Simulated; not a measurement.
Crystal: CrN.

```xyz
2
Lattice="0.0000 2.1999 2.1999 2.1999 0.0000 2.1999 2.1999 2.1999 0.0000" Properties=species:S:1:pos:R:3 pbc="T T T"
Cr    3.2998    3.2998    3.2998
N     0.0000    0.0000    0.0000
```

The cell comes from a database or a generator and needn't be the stable form of this composition.

Base run:

| Quantity | Value |
| --- | --- |
| Program | unnamed code |
| Functional | r2SCAN |
| Potentials or basis | built-in PAW |
| Cutoff | 500 eV |
| Density cutoff | 2000 eV |
| k mesh | 10 × 10 × 10 |
| Occupations | fermi-dirac, width 0.05 eV |
| Spin | collinear spin, ferromagnetic start |
| Starting moments | [3.0, 0.0] μB |

Its results: band gap on the k mesh none (metal or under the smearing width); pressure -1.3 GPa; net moment 2.14 μB per cell; site moments Cr +1.82; N -0.11 μB.

The run is repeated on the same cell with these changes: functional from r2SCAN to LDA; cutoff from 500 eV to 420 eV; density cutoff from 2000 eV to 1680 eV. What comes out?

Band gap on the k mesh none (metal or under the smearing width); pressure -18.0 GPa; net moment 1.67 μB per cell; site moments Cr +1.41; N -0.08 μB.

Caveats: a cell with one magnetic atom can't hold antiferromagnetic order, which such compounds often take; the PAW data sets come from PBE, with cores solved anew for the run's functional, which leaves a small shift of forces and pressure; the magnetic or orbital state may not be the lowest (some runs).

Not every run made on this cell is shown here.

Wall times with 2 atoms in the input: LDA band structure, 7.2 s on 2 threads of Arm Neoverse V1; r2SCAN band structure, 20 s on 2 threads of Intel Xeon at 2.5 GHz (Skylake/Cascade Lake). Launch command: `dft run input.yaml --threads 2 --pin off --max-ram 5632MiB --backend cpu --events-out ev --progress --plain --runs-dir out`. The times give a sense of scale, and aren't a controlled comparison. The hosts were shared, and the program was a development build.
